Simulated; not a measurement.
**Ta2Sn2O7 with Sn replacing Ta: gradients before and after relaxing the atoms**

Start: a cell of Ta2Sn2O7 (space group Fd-3m) built from a COD entry, with all atoms left at the host's positions.

```
CELL_PARAMETERS angstrom
0.00000 5.23500 5.23500
5.23500 0.00000 5.23500
5.23500 5.23500 0.00000
ATOMIC_POSITIONS crystal
Sn 0.12500 0.12500 0.12500
Ta 0.62500 0.12500 0.12500
Ta 0.12500 0.12500 0.62500
Ta 0.12500 0.62500 0.12500
Sn 0.62500 0.62500 0.62500
Sn 0.12500 0.62500 0.62500
Sn 0.62500 0.62500 0.12500
Sn 0.62500 0.12500 0.62500
O 0.50000 0.50000 0.50000
O 0.75000 0.75000 0.75000
O 0.80000 0.20000 0.20000
O 0.45000 0.05000 0.45000
O 0.20000 0.80000 0.80000
O 0.05000 0.45000 0.05000
O 0.20000 0.80000 0.20000
O 0.45000 0.45000 0.05000
O 0.80000 0.20000 0.80000
O 0.05000 0.05000 0.45000
O 0.45000 0.05000 0.05000
O 0.20000 0.20000 0.80000
O 0.05000 0.45000 0.45000
O 0.80000 0.80000 0.20000
```

Atom numbers follow the list; atoms alike are taken as one site, whose name carries the number of the first.

The numbers come from a DFT calculation (PBE, plane waves and PAW, scalar-relativistic, 420 eV cutoff, Γ-centred 3×3×3 k-points, Fermi–Dirac smearing 0.01 eV, cell charge -1).

The largest force at the start is 1.8 eV/Å. Relaxing the ions at fixed cell moves them by 0.088 Å at most (atom 16, O) and 0.056 Å rms. End positions:

```
CELL_PARAMETERS angstrom
0.00000 5.23500 5.23500
5.23500 0.00000 5.23500
5.23500 5.23500 0.00000
ATOMIC_POSITIONS crystal
Sn 0.12500 0.12500 0.12500
Ta 0.62500 0.12500 0.12500
Ta 0.12500 0.12500 0.62500
Ta 0.12500 0.62500 0.12500
Sn 0.62500 0.62500 0.62500
Sn 0.12500 0.62500 0.62500
Sn 0.62500 0.62500 0.12500
Sn 0.62500 0.12500 0.62500
O 0.50134 0.50134 0.50134
O 0.74866 0.74866 0.74866
O 0.79831 0.19596 0.19596
O 0.44160 0.05787 0.44160
O 0.19213 0.80840 0.80840
O 0.05404 0.45169 0.05404
O 0.19596 0.79831 0.19596
O 0.44160 0.44160 0.05787
O 0.80840 0.19213 0.80840
O 0.05404 0.05404 0.45169
O 0.45169 0.05404 0.05404
O 0.19596 0.19596 0.79831
O 0.05787 0.44160 0.44160
O 0.80840 0.80840 0.19213
```

```json
{"site": "Sn1", "atom": "1", "moved (Å)": "0.000", "first shell before": "6 O at 2.01 Å", "first shell after": "6 O at 2.03 Å", "V_zz before (10²¹ V/m²)": "4.32", "η before": "0.00"}
{"site": "Ta", "atom": "2", "moved (Å)": "0.000", "first shell before": "6 O at 2.01 Å", "first shell after": "6 O at 1.96–1.98 Å", "V_zz before (10²¹ V/m²)": "19.39", "η before": "0.31"}
{"site": "Sn5", "atom": "5", "moved (Å)": "0.000", "first shell before": "8 O at 2.27–2.60 Å", "first shell after": "8 O at 2.24–2.66 Å", "V_zz before (10²¹ V/m²)": "-24.9", "η before": "0.00"}
{"site": "Sn6", "atom": "6", "moved (Å)": "0.000", "first shell before": "8 O at 2.27–2.60 Å", "first shell after": "8 O at 2.28–2.67 Å", "V_zz before (10²¹ V/m²)": "-22.3", "η before": "0.17"}
{"site": "O9", "atom": "9", "moved (Å)": "0.024", "first shell before": "4 Sn at 2.27 Å", "first shell after": "4 Sn at 2.24–2.28 Å", "V_zz before (10²¹ V/m²)": "0.45", "η before": "0.00"}
{"site": "O11", "atom": "11", "moved (Å)": "0.060", "first shell before": "1 Sn at 2.01 Å, 1 Ta at 2.01 Å, angle 134°", "first shell after": "1 Ta at 1.96 Å, 1 Sn at 2.03 Å, angle 136°", "V_zz before (10²¹ V/m²)": "4.07", "η before": "0.30"}
{"site": "O12", "atom": "12", "moved (Å)": "0.088", "first shell before": "2 Ta at 2.01 Å, angle 134°", "first shell after": "2 Ta at 1.98 Å, angle 139°", "V_zz before (10²¹ V/m²)": "1.04", "η before": "0.73"}
```

Task: What are V_zz and η after the relaxation?

Result: 

| site | atom | V_zz after | η after | change of V_zz |
| --- | --- | --- | --- | --- |
| Sn1 | 1 | 1.68 | 0.00 | -2.64 |
| Ta | 2 | -12.67 | 0.77 | – |
| Sn5 | 5 | -27.2 | 0.00 | -2.38 |
| Sn6 | 6 | -22.8 | 0.18 | -0.53 |
| O9 | 9 | 0.24 | 0.00 | -0.21 |
| O11 | 11 | 4.39 | 0.06 | +0.32 |
| O12 | 12 | 0.79 | 0.78 | -0.25 |

The largest change of V_zz along a kept axis is on Sn1, from 4.32 to 1.68. The whole tensor moves most on Ta, by 9.91 along its most changed direction. In per cent, |V_zz| changes by -61 to +10 on Sn, -24 to +8 on O (all sites that start above 0.5, bar those whose gradient vanishes or changes sign or whose main axis turns by over 40°). Where |V_zz| stays above 0.1 and the axes keep their order, η moves most on O11, from 0.30 to 0.06. On Ta the largest principal value lies along another axis in the second run, so the two V_zz can't be compared directly.

The defect repeats with the cell of 22 atoms, so it feels its images: sites between two images don't show the values beside a lone defect, and zeros or small values of η there can come from the images' arrangement. O, Sn and Ta carry a gradient in the pure host already, so the values there aren't the defect's effect alone. A uniform background compensates the cell's charge. Without spin–orbit coupling the gradients at and beside Ta can be off by some per cent, at some sites by more. With these PAW files V_zz is typically within 2 to 3 % of all-electron values, but misses above 10 % occur on Ta.
Before: The cell keeps the host's lattice, where the PBE pressure is 8 GPa (in a charged cell this depends on the convention for the mean potential). The neighbours have not yet relaxed around the defect (largest force 1.8 eV/Å), so a real crystal will differ.
After: The relaxation keeps the site symmetry -3m of the start, so the antisite atom can't leave its site; a start off the site could end lower. The cell keeps the host's lattice, where the PBE pressure is 12 GPa (in a charged cell this depends on the convention for the mean potential).

Cost: of two timed runs behind this (inputs of 22 atoms), the shorter needed 24 s of wall time and the longer 78 s, on one thread of Arm Neoverse V2. Launch command: `dft run input.yaml --threads 1 --pin off --max-ram 2560MiB --backend cpu --events-out ev --progress --plain --runs-dir out`. The machines were shared, so the times are rough. The program was a development build.
